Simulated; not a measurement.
## Pd: the effect of functional

Pd:

```
Pd
1.0
    -1.57228    1.57228    1.57228
     1.57228   -1.57228    1.57228
     1.57228    1.57228   -1.57228
Pd
1
Direct
  0.00000 0.00000 0.00000
```

This isn't the form of Pd at room conditions, which is fcc.

Alike in all runs:

* Program: an electronic-structure code
* Task: band structure
* Potentials or basis: all-electron LAPW, scalar-relativistic
* Cutoff: 273 eV (chosen from the basis error)
* Basis error allowed: 0.001 eV/atom
* k mesh: 12 × 12 × 12
* Occupations: fermi-dirac, width 0.05 eV
* Spin: no spin polarisation

Task: One run gave: pressure -10.0 GPa. Which functional did it use?
A. r2SCAN
B. PBEsol
C. LDA

Result: B.

```tsv
functional	pressure (GPa)
PBEsol	-10.0
LDA	-15.3
r2SCAN	-5.6
```

Timing: 3 timed runs behind this needed 9.1 to 11 s of wall time each, on one thread of Arm Neoverse V1. The hosts were shared, so the times are rough. The program was a development build.
